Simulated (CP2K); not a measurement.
# InRh (Pm-3m) in CP2K: notebook

The runs below take InRh through single point, equation of state, with r2SCAN.

Everything below comes from runs of CP2K 2026.2. Logs are shortened: lines on timing, memory, paths and dates and some standing lists are left out, and cuts for length are marked.

## 1. Starting point

Symmetry: Pm-3m, No. 221, cubic system. Conventional cell: a = 3.196 Å, b = 3.196 Å, c = 3.196 Å, α = 90.00°, β = 90.00°, γ = 90.00°. Around In (site symmetry m-3m) lie 8 Rh at 2.77 Å. Rh (site symmetry m-3m) has 8 In at 2.77 Å as nearest neighbours.

## 2. Single point, r2SCAN, 16.32 Å³/atom

inrh_eos.inp reads:

```
&GLOBAL
  PROJECT inrh_eos
  RUN_TYPE ENERGY_FORCE
  PRINT_LEVEL LOW
&END GLOBAL
&FORCE_EVAL
  METHOD QS
  STRESS_TENSOR ANALYTICAL
  &DFT
    BASIS_SET_FILE_NAME BASIS_MOLOPT_UZH
    POTENTIAL_FILE_NAME POTENTIAL_UZH
    &MGRID
      CUTOFF 675
      REL_CUTOFF 60
      NGRIDS 4
    &END MGRID
    &QS
      METHOD GPW
      EPS_DEFAULT 1.0E-9
    &END QS
    &KPOINTS
      SCHEME MONKHORST-PACK 8 8 8
      GAMMA_CENTERED T
      SYMMETRY T
      SYMMETRY_BACKEND SPGLIB
    &END KPOINTS
    &SCF
      SCF_GUESS ATOMIC
      EPS_SCF 1.0E-6
      MAX_SCF 100
      ADDED_MOS 13
      CHOLESKY OFF
      EPS_EIGVAL 1.0E-7
      &DIAGONALIZATION ON
        ALGORITHM STANDARD
      &END DIAGONALIZATION
      &MIXING ON
        METHOD BROYDEN_MIXING
        ALPHA 0.4
        BETA 1.5
        NBUFFER 8
      &END MIXING
      &SMEAR ON
        METHOD FERMI_DIRAC
        ELECTRONIC_TEMPERATURE 580.23
      &END SMEAR
    &END SCF
    &XC
      &XC_FUNCTIONAL
        &MGGA_X_R2SCAN
        &END MGGA_X_R2SCAN
        &MGGA_C_R2SCAN
        &END MGGA_C_R2SCAN
      &END XC_FUNCTIONAL
    &END XC
    &PRINT
      &KPOINTS ON
      &END KPOINTS
      &MULLIKEN ON
      &END MULLIKEN
      &MO ON
        ENERGIES T
        OCCUPATION_NUMBERS T
        &EACH
          QS_SCF 0
        &END EACH
        ADD_LAST NUMERIC
      &END MO
    &END PRINT
  &END DFT
  &SUBSYS
    &CELL
      A 3.1960000000 0.0000000000 0.0000000000
      B 0.0000000000 3.1960000000 0.0000000000
      C 0.0000000000 0.0000000000 3.1960000000
      PERIODIC XYZ
    &END CELL
    &COORD
      SCALED
      In  0.5000000000 0.5000000000 0.5000000000
      Rh  0.0000000000 0.0000000000 0.0000000000
    &END COORD
    &KIND In
      BASIS_SET TZVP-MOLOPT-SCAN-GTH-q13
      POTENTIAL GTH-SCAN-q13
    &END KIND
    &KIND Rh
      BASIS_SET TZVP-MOLOPT-SCAN-GTH-q17
      POTENTIAL GTH-SCAN-q17
    &END KIND
    &PRINT
      &ATOMIC_COORDINATES ON
      &END ATOMIC_COORDINATES
      &CELL ON
      &END CELL
      &SYMMETRY ON
      &END SYMMETRY
    &END PRINT
  &END SUBSYS
  &PRINT
    &FORCES ON
    &END FORCES
    &STRESS_TENSOR ON
    &END STRESS_TENSOR
  &END PRINT
&END FORCE_EVAL
```

Potentials or basis: POTENTIAL_UZH In GTH-SCAN-q13, Rh GTH-SCAN-q17; TZVP-MOLOPT-SCAN-GTH basis.

The run is started by

```sh
$ OMP_NUM_THREADS=1 cp2k.psmp -i inrh_eos.inp -o inrh_eos.out
```

inrh_eos.out:

```text

 CP2K| version string:                                       CP2K version 2026.2
 CP2K| Input file name                                              inrh_eos.inp

 GLOBAL| Force Environment number                                              1
 GLOBAL| Basis set file name                                    BASIS_MOLOPT_UZH
 GLOBAL| Potential file name                                       POTENTIAL_UZH
 GLOBAL| MM Potential file name                                     MM_POTENTIAL
 GLOBAL| Coordinate file name                                      __STD_INPUT__
 GLOBAL| Method name                                                        CP2K
 GLOBAL| Project name                                                   inrh_eos
 GLOBAL| Run type                                                   ENERGY_FORCE
 GLOBAL| FFT library                                                       FFTW3
[... 6 lines left out ...]
 GLOBAL| Total number of message passing processes                             1
 GLOBAL| Number of threads for this process                                    1
 GLOBAL| CPU model name                                 Intel(R) Xeon(R) 6975P-C

 CELL| Volume [angstrom^3]:                                            32.645274
 CELL| Vector a [angstrom]:       3.196     0.000     0.000   |a| =     3.196000
 CELL| Vector b [angstrom]:       0.000     3.196     0.000   |b| =     3.196000
 CELL| Vector c [angstrom]:       0.000     0.000     3.196   |c| =     3.196000
 CELL| Angle (b,c), alpha [degree]:                                    90.000000
 CELL| Angle (a,c), beta  [degree]:                                    90.000000
 CELL| Angle (a,b), gamma [degree]:                                    90.000000
 CELL| Numerically orthorhombic:                                             YES
 CELL| Periodicity                                                           XYZ

 CELL_REF| Volume [angstrom^3]:                                        32.645274
 CELL_REF| Vector a [angstrom     3.196     0.000     0.000   |a| =     3.196000
 CELL_REF| Vector b [angstrom     0.000     3.196     0.000   |b| =     3.196000
 CELL_REF| Vector c [angstrom     0.000     0.000     3.196   |c| =     3.196000
 CELL_REF| Angle (b,c), alpha [degree]:                                90.000000
 CELL_REF| Angle (a,c), beta  [degree]:                                90.000000
 CELL_REF| Angle (a,b), gamma [degree]:                                90.000000
 CELL_REF| Numerically orthorhombic:                                         YES
 CELL_REF| Periodicity                                                       XYZ

[... 8 lines left out ...]
 TOTAL NUMBERS AND MAXIMUM NUMBERS

  Total number of            - Atomic kinds:                                   2
                             - Atoms:                                          2
                             - Shell sets:                                     2
                             - Shells:                                        21
                             - Primitive Cartesian functions:                 13
                             - Cartesian basis functions:                     81
                             - Spherical basis functions:                     69

[... 107 lines left out ...]
     5 Broy./Diag. 0.40E+00    8.0     0.09892348      -163.5210157453  1.12E-01
     6 Broy./Diag. 0.40E+00    7.9     0.05182179      -163.3567031921  1.64E-01
     7 Broy./Diag. 0.40E+00    7.9     0.01452482      -163.5307885476 -1.74E-01
     8 Broy./Diag. 0.40E+00    8.0     0.00259266      -163.5270698097  3.72E-03
     9 Broy./Diag. 0.40E+00    7.9     0.00702389      -163.5165183176  1.06E-02
    10 Broy./Diag. 0.40E+00    7.9     0.00075991      -163.4987992156  1.77E-02
    11 Broy./Diag. 0.40E+00    7.9     0.00018416      -163.4998355682 -1.04E-03
    12 Broy./Diag. 0.40E+00    7.9     0.00018580      -163.5002044683 -3.69E-04
    13 Broy./Diag. 0.40E+00    7.9     0.00002191      -163.5006351073 -4.31E-04
    14 Broy./Diag. 0.40E+00    7.9     0.00000692      -163.5005807470  5.44E-05
    15 Broy./Diag. 0.40E+00    7.9     0.00000122      -163.5005764964  4.25E-06
    16 Broy./Diag. 0.40E+00    7.9     0.00000046      -163.5005764937  2.67E-09

  *** SCF run converged in    16 steps ***

  Electronic density on regular grids:        -29.9999999911        0.0000000089
  Core density on regular grids:               29.9999999803       -0.0000000197
  Total charge density on r-space grids:       -0.0000000108
  Total charge density g-space grids:          -0.0000000108

  Overlap energy of the core charge distribution:               0.00000000001015
  Self energy of the core charge distribution:               -276.50070379453194
  Core Hamiltonian energy:                                     71.36722155818096
  Hartree energy:                                              59.78385987603205
  Exchange-correlation energy:                                -18.15059200626098
  Electronic entropic energy:                                  -0.00036212714823
  Fermi energy:                                                 0.50388321766247

  Total energy:                                              -163.50057649371809
  Total energy (extrapolated to T->0):                       -163.50039543014398

 MO| EIGENVALUES AND OCCUPATION NUMBERS FOR K POINT 1
 MO|
 MO|  Index      Eigenvalue [a.u.]        Eigenvalue [eV]             Occupation
 MO|      1              -2.450845             -66.690896               2.000000
 MO|      2              -1.249062             -33.988696               2.000000
 MO|      3              -1.249054             -33.988492               2.000000
 MO|      4              -1.249054             -33.988492               2.000000
 MO|      5              -0.067117              -1.826358               2.000000
 MO|      6              -0.065331              -1.777757               2.000000
[... 464 lines left out ...]
 MO|     27               1.433796              39.015563               0.000000
 MO|     28               1.490424              40.556490               0.000000
 MO| Sum:                                                              31.994776
 MO| E(Fermi):            0.503883 a.u.         13.711360 eV
 MO| Band gap:            0.062214 a.u.          1.692918 eV

 [... the levels of further k-points ...]

 !-----------------------------------------------------------------------------!
                     Mulliken Population Analysis

 #  Atom  Element  Kind  Atomic population                           Net charge
       1     In       1         12.869009                              0.130991
       2     Rh       2         17.130991                             -0.130991
 # Total charge                             30.000000                  0.000000

 !-----------------------------------------------------------------------------!

 ENERGY| Total FORCE_EVAL ( QS ) energy [hartree]           -163.500576229632372

 FORCES| Atomic forces [hartree/bohr]
 FORCES|   Atom     x               y               z               |f|
 FORCES|      1 -2.52473078E-08 -2.52524646E-08 -2.52310931E-08   4.37232384E-08
 FORCES|      2 -1.18975005E-07 -1.18996534E-07 -1.18952502E-07   2.06070193E-07
 FORCES| Sum    -1.44222313E-07 -1.44248998E-07 -1.44183595E-07
 FORCES| Total atomic force                                       2.49793431E-07

 STRESS| Analytical stress tensor [bar]
 STRESS|                        x                   y                   z
 STRESS|      x        6.83212796184E+04  -8.68441461854E-02  -8.72090682237E-02
 STRESS|      y       -8.68441461854E-02   6.83212796177E+04  -8.72880120467E-02
 STRESS|      z       -8.72090682237E-02  -8.72880120467E-02   6.83212796132E+04
 STRESS| 1/3 Trace                                             6.83212796164E+04
 STRESS| Determinant                                           3.18909881001E+14

 STRESS| Eigenvectors and eigenvalues of the analytical stress tensor [bar]
 STRESS|                        1                   2                   3
 STRESS| Eigenvalues   6.83211053888E+04   6.83213664584E+04   6.83213670021E+04
 STRESS|      x           0.576960870017      0.738891945512     -0.348073048838
 STRESS|      y           0.577137315243     -0.670362983547     -0.466396815646
 STRESS|      z           0.577952138005     -0.068206767614      0.813215323901
```

Run time: 2.9 min. Hardware: 1 thread of Intel Xeon 6975P-C (Granite Rapids), shared host; peak memory 0.48 GiB.

Results:

| Quantity | Value |
| --- | --- |
| Free energy | -4449.0769 eV |
| Pressure | 6.8 GPa |
| Band gap on the k mesh | none (metal or under the smearing width) |
| Mulliken charges | In +0.13; Rh -0.13 e |

Caveat: Mulliken charges move with the basis; the basis of atomic orbitals isn't converged, which shifts pressures, moduli and gaps.

## 3. Single point, r2SCAN, 16.00 Å³/atom (volume scaled by 0.98)

inrh_eos.inp, as its differences from that of step 2:

```diff
@@ -11,2 +11,3 @@
     POTENTIAL_FILE_NAME POTENTIAL_UZH
+    WFN_RESTART_FILE_NAME previous-RESTART.kp
     &MGRID
@@ -27,3 +28,3 @@
     &SCF
-      SCF_GUESS ATOMIC
+      SCF_GUESS RESTART
       EPS_SCF 1.0E-6
@@ -72,5 +73,5 @@
     &CELL
-      A 3.1960000000 0.0000000000 0.0000000000
-      B 0.0000000000 3.1960000000 0.0000000000
-      C 0.0000000000 0.0000000000 3.1960000000
+      A 3.1745496893 0.0000000000 0.0000000000
+      B 0.0000000000 3.1745496893 0.0000000000
+      C 0.0000000000 0.0000000000 3.1745496893
       PERIODIC XYZ
```

Potentials or basis: POTENTIAL_UZH In GTH-SCAN-q13, Rh GTH-SCAN-q17; TZVP-MOLOPT-SCAN-GTH basis.

The run is started by

```sh
$ OMP_NUM_THREADS=1 cp2k.psmp -i inrh_eos.inp -o inrh_eos.out
```

It took 3.3 min on 1 thread of Intel Xeon 6975P-C (Granite Rapids), shared host; peak memory 0.49 GiB.

Results (log left out):

* Free energy: -4449.0406 eV
* Pressure: 11.1 GPa
* Band gap on the k mesh: none (metal or under the smearing width)
* Mulliken charges: In +0.17; Rh -0.17 e

Caveat: Mulliken charges move with the basis; the basis of atomic orbitals isn't converged, which shifts pressures, moduli and gaps.

## 4. Single point, r2SCAN, 16.65 Å³/atom (volume scaled by 1.02)

inrh_eos.inp, as its differences from that of step 3:

```diff
@@ -73,5 +73,5 @@
     &CELL
-      A 3.1745496893 0.0000000000 0.0000000000
-      B 0.0000000000 3.1745496893 0.0000000000
-      C 0.0000000000 0.0000000000 3.1745496893
+      A 3.2171661798 0.0000000000 0.0000000000
+      B 0.0000000000 3.2171661798 0.0000000000
+      C 0.0000000000 0.0000000000 3.2171661798
       PERIODIC XYZ
```

The run is started by

```sh
$ OMP_NUM_THREADS=1 cp2k.psmp -i inrh_eos.inp -o inrh_eos.out
```

It took 3 min on 1 thread of Intel Xeon 6975P-C (Granite Rapids), shared host; peak memory 0.47 GiB.

Results (log left out):

| Item | Value |
| --- | --- |
| Free energy | -4449.0970 eV |
| Pressure | 3.1 GPa |
| Band gap on the k mesh | none (metal or under the smearing width) |
| Mulliken charges | In +0.10; Rh -0.10 e |

Caveat: Mulliken charges move with the basis; the basis of atomic orbitals isn't converged, which shifts pressures, moduli and gaps.

## 5. Single point, r2SCAN, 15.67 Å³/atom (volume scaled by 0.96)

inrh_eos.inp, as its differences from that of step 4:

```diff
@@ -73,5 +73,5 @@
     &CELL
-      A 3.2171661798 0.0000000000 0.0000000000
-      B 0.0000000000 3.2171661798 0.0000000000
-      C 0.0000000000 0.0000000000 3.2171661798
+      A 3.1528055158 0.0000000000 0.0000000000
+      B 0.0000000000 3.1528055158 0.0000000000
+      C 0.0000000000 0.0000000000 3.1528055158
       PERIODIC XYZ
```

The run is started by

```sh
$ OMP_NUM_THREADS=1 cp2k.psmp -i inrh_eos.inp -o inrh_eos.out
```

It took 3.3 min on 1 thread of Intel Xeon 6975P-C (Granite Rapids), shared host; peak memory 0.5 GiB.

The run converged. Its results:

```
Free energy            : -4448.9860 eV
Pressure               : 15.8 GPa
Band gap on the k mesh : none (metal or under the smearing width)
Mulliken charges       : In +0.21; Rh -0.21 e
```

Caveat: Mulliken charges move with the basis; the basis of atomic orbitals isn't converged, which shifts pressures, moduli and gaps.

## 6. Single point, r2SCAN, 16.98 Å³/atom (volume scaled by 1.04)

inrh_eos.inp, as its differences from that of step 5:

```diff
@@ -73,5 +73,5 @@
     &CELL
-      A 3.1528055158 0.0000000000 0.0000000000
-      B 0.0000000000 3.1528055158 0.0000000000
-      C 0.0000000000 0.0000000000 3.1528055158
+      A 3.2380574546 0.0000000000 0.0000000000
+      B 0.0000000000 3.2380574546 0.0000000000
+      C 0.0000000000 0.0000000000 3.2380574546
       PERIODIC XYZ
```

Potentials or basis: POTENTIAL_UZH In GTH-SCAN-q13, Rh GTH-SCAN-q17; TZVP-MOLOPT-SCAN-GTH basis.

The run is started by

```sh
$ OMP_NUM_THREADS=1 cp2k.psmp -i inrh_eos.inp -o inrh_eos.out
```

Wall time 2.1 min (1 thread of Intel Xeon 6975P-C (Granite Rapids), shared host); peak memory 0.47 GiB.

Results (log left out):

- Free energy: -4449.1026 eV
- Pressure: -0.3 GPa
- Band gap on the k mesh: none (metal or under the smearing width)
- Mulliken charges: In +0.07; Rh -0.07 e

Caveat: Mulliken charges move with the basis; the basis of atomic orbitals isn't converged, which shifts pressures, moduli and gaps.

## 7. Single point, r2SCAN, 15.34 Å³/atom (volume scaled by 0.94)

inrh_eos.inp, as its differences from that of step 6:

```diff
@@ -73,5 +73,5 @@
     &CELL
-      A 3.2380574546 0.0000000000 0.0000000000
-      B 0.0000000000 3.2380574546 0.0000000000
-      C 0.0000000000 0.0000000000 3.2380574546
+      A 3.1307572035 0.0000000000 0.0000000000
+      B 0.0000000000 3.1307572035 0.0000000000
+      C 0.0000000000 0.0000000000 3.1307572035
       PERIODIC XYZ
```

The run is started by

```sh
$ OMP_NUM_THREADS=1 cp2k.psmp -i inrh_eos.inp -o inrh_eos.out
```

It took 2.4 min on 1 thread of Intel Xeon 6975P-C (Granite Rapids), shared host; peak memory 0.5 GiB.

The run converged. Its results:

- Free energy: -4448.9107 eV
- Pressure: 21.2 GPa
- Band gap on the k mesh: none (metal or under the smearing width)
- Mulliken charges: In +0.26; Rh -0.26 e

Caveat: Mulliken charges move with the basis; the basis of atomic orbitals isn't converged, which shifts pressures, moduli and gaps.

## 8. Single point, r2SCAN, 17.30 Å³/atom (volume scaled by 1.06)

inrh_eos.inp, as its differences from that of step 7:

```diff
@@ -73,5 +73,5 @@
     &CELL
-      A 3.1307572035 0.0000000000 0.0000000000
-      B 0.0000000000 3.1307572035 0.0000000000
-      C 0.0000000000 0.0000000000 3.1307572035
+      A 3.2586825805 0.0000000000 0.0000000000
+      B 0.0000000000 3.2586825805 0.0000000000
+      C 0.0000000000 0.0000000000 3.2586825805
       PERIODIC XYZ
```

The run is started by

```sh
$ OMP_NUM_THREADS=1 cp2k.psmp -i inrh_eos.inp -o inrh_eos.out
```

It took 2.2 min on 1 thread of Intel Xeon 6975P-C (Granite Rapids), shared host; peak memory 0.47 GiB.

Results (log left out):

* Free energy: -4449.0953 eV
* Pressure: -3.2 GPa
* Band gap on the k mesh: none (metal or under the smearing width)
* Mulliken charges: In +0.05; Rh -0.05 e

Caveat: Mulliken charges move with the basis; the basis of atomic orbitals isn't converged, which shifts pressures, moduli and gaps.

## 9. Equation of state, r2SCAN

Potentials or basis: POTENTIAL_UZH In GTH-SCAN-q13, Rh GTH-SCAN-q17; TZVP-MOLOPT-SCAN-GTH basis.

No new run: the results of the series are fitted here.

Results:

```
Equilibrium volume                      : 16.95 Å³/atom
Bulk modulus                            : 165 GPa
Pressure derivative of the bulk modulus : 5.1
```

Energy against volume, from the lowest point:
```tsv
volume (Å³/atom)	energy (meV/atom)
15.343	95.96
15.670	58.31
15.996	31.00
16.323	12.84
16.649	2.83
16.976	0.00
17.302	3.65
```

Caveat: the basis of atomic orbitals isn't converged, which shifts pressures, moduli and gaps. Zero-point motion and thermal expansion aren't in these numbers.
